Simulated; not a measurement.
## Sensitivity of the gradients in Li10B14Cl2O25 to the input

Cell: a Materials Project structure (computed, not necessarily an observed phase), taken as it stands.

```cif
data_Li10B14Cl2O25
_symmetry_space_group_name_H-M 'F23'
_symmetry_Int_Tables_number 196
_cell_length_a 12.2357
_cell_length_b 12.2357
_cell_length_c 12.2357
_cell_angle_alpha 90.000
_cell_angle_beta 90.000
_cell_angle_gamma 90.000
loop_
_atom_site_label
_atom_site_type_symbol
_atom_site_symmetry_multiplicity
_atom_site_Wyckoff_symbol
_atom_site_fract_x
_atom_site_fract_y
_atom_site_fract_z
Li1 Li 16 e 0.8649 0.1351 0.8649
Li5 Li 24 g 0.4567 0.7500 0.2500
B11 B 16 e 0.6009 0.6009 0.3991
B15 B 16 e 0.0810 0.9190 0.0810
B19 B 24 f 0.7495 0.5000 0.5000
Cl25 Cl 4 d 0.2500 0.7500 0.2500
Cl26 Cl 4 c 0.7500 0.2500 0.7500
O27 O 48 h 0.1800 0.5970 0.4807
O39 O 48 h 0.5986 0.6827 0.4770
O51 O 4 a 0.0000 0.0000 0.0000
```

One atom of each set is listed; the run and its k-mesh use a cell of 51 atoms with edges of 8.65, 8.65, 8.65 Å.

Reference run. Method: Kohn–Sham DFT, PBE, plane waves and PAW, scalar-relativistic, 420 eV cutoff, Γ-centred 3×3×3 k-points, Fermi–Dirac smearing 0.02 eV.

Q: The input is changed as follows: `scf.occupations.method`: fermi_dirac → cold; `scf.occupations.width`: 0.02 → 0.1; `hamiltonian.xc`: pbe → rpbe. What happens to V_zz (10²¹ V/m²) and η?

A: 

```tsv
site	V_zz reference	η reference	V_zz changed	η changed
Li5	0.18	0.78	0.18	0.79
B11	2.41	0.00	2.41	0.00
B15	1.45	0.00	1.45	0.00
B19	0.17	0.47	0.17	0.47
O27	8.29	0.75	8.40	0.76
O39	8.81	0.50	8.94	0.50
```

The largest change of V_zz is on O39, from 8.81 to 8.94. In per cent, |V_zz| changes by 0 on B, +1 to +2 on O (all sites that start above 0.5). Sites with |V_zz| of 0.02 or less aren't listed. The gap of 6.4 eV is far wider than the smearing, so the levels stay full or empty whatever the smearing's form; with a small gap this would fail. Its pressure is 4 GPa, against -1 GPa in the reference run. SCF iterations: 9 and 9.

On the reference run: With these PAW files V_zz is typically within 2 to 3 % of all-electron values, but misses above 10 % occur on Li.

Run times: of two timed runs behind this (inputs of 51 atoms), the shorter took 53 s of wall time and the longer 56 s, on one thread of Arm Neoverse V2. Launch command: `dft run input.yaml --threads 1 --pin off --max-ram 3072MiB --backend cpu --events-out ev --progress --plain --runs-dir out`. The hosts were shared, so the times are rough. The program was a development build.
